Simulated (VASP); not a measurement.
GdMn2Si2:

```
CELL_PARAMETERS angstrom
-1.96195 1.96195 5.04033
1.96195 -1.96195 5.04033
1.96195 1.96195 -5.04033
ATOMIC_POSITIONS crystal
Gd 0.00000 0.00000 0.00000
Mn 0.75000 0.25000 0.50000
Mn 0.25000 0.75000 0.50000
Si 0.62671 0.62671 0.00000
Si 0.37329 0.37329 0.00000
```

The cell is a database's computed one.

Base run:

| Quantity | Value |
| --- | --- |
| Program | VASP 6.6.1 |
| Functional | PBEsol |
| Potentials or basis | VASP PAW PBE potentials, release 64 (Gd, Mn_sv, Si) |
| Cutoff | 600 eV |
| k mesh | 12 × 12 × 12 |
| Occupations | fermi-dirac, width 0.05 eV |
| Spin | collinear spin, ferromagnetic start |
| Starting moments | [7.0, 3.5, 3.5, 0.0, 0.0] μB |
| Hubbard terms | Gd f U = 6.0 eV |

Its results: band gap on the k mesh none (metal or under the smearing width); pressure -1.7 GPa; net moment 10.41 μB per cell; site moments Gd +6.88; Mn +1.61; Si -0.08 μB; largest force 0.492 eV/Å.

Q: The run is repeated on the same cell with these changes: potentials or basis from VASP PAW PBE potentials, release 64 (Gd, Mn_sv, Si) to VASP PAW PBE potentials, release 64 (Gd, Mn, Si); cutoff from 600 eV to 500 eV; valence electrons from 56 to 40. What comes out?

A: Band gap on the k mesh none (metal or under the smearing width); pressure -0.7 GPa; net moment 10.41 μB per cell; site moments Gd +6.88; Mn +1.69; Si -0.08 μB; largest force 0.516 eV/Å.

Caveats: the PAW data sets were made with another functional, which shifts forces and pressure a little; spin-orbit coupling is left out, which moves the levels of the heavy elements.

Timing: of two timed runs behind this (inputs of 5 atoms), the shorter took 24 min of wall time and the longer 41 min, on one MPI rank of Intel Xeon 6975P-C (Granite Rapids). Launch command: `mpirun -np 1 vasp_std > vasp.out`. The hosts were shared with other jobs.
